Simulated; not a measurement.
InSe: the effect of functional

The system is InSe.

```
In Se
1.0
     2.01325    1.16235    8.49590
    -2.01325    1.16235    8.49590
     0.00000   -2.32470    8.49590
In Se
2 2
Cartesian
  0.0000 0.0000 22.6484
  0.0000 0.0000 0.0000
  0.0000 0.0000 4.3813
  0.0000 0.0000 9.7745
```

The cell isn't the ideal one: volume scaled by 1.02.

Alike in all runs:

| Quantity | Value |
| --- | --- |
| Program | unnamed code |
| Task | single point |
| Potentials or basis | all-electron LAPW, scalar-relativistic |
| Cutoff | 247 eV (chosen from the basis error) |
| Basis error allowed | 0.002 eV/atom |
| k mesh | 8 × 8 × 8 |
| Occupations | fermi-dirac, width 0.05 eV |
| Spin | no spin polarisation |

Task: One run gave: gap on the mesh 0.81 eV; pressure 0.0 GPa; largest force 0.16 eV/Å. Which functional did it use?
A. PBEsol
B. r2SCAN
C. LDA

Result: B.

```csv
functional,gap on the mesh (eV),pressure (GPa),largest force (eV/Å)
LDA,0.17,-2.4,0.22
PBEsol,0.30,-0.8,0.22
r2SCAN,0.81,0.0,0.16
```

Caveats: spin-orbit coupling is left out, which moves the levels of the heavy elements.

A k mesh can miss the band edges.

Wall time of the runs with 4 atoms in the input: PBEsol single point, 65 s; LDA single point, 66 s; r2SCAN single point, 76 s. They ran on 2 threads of Intel Xeon Platinum 8375C (Ice Lake). This isn't a like-for-like benchmark. The hosts were shared, so the times are rough. The program was a development build.
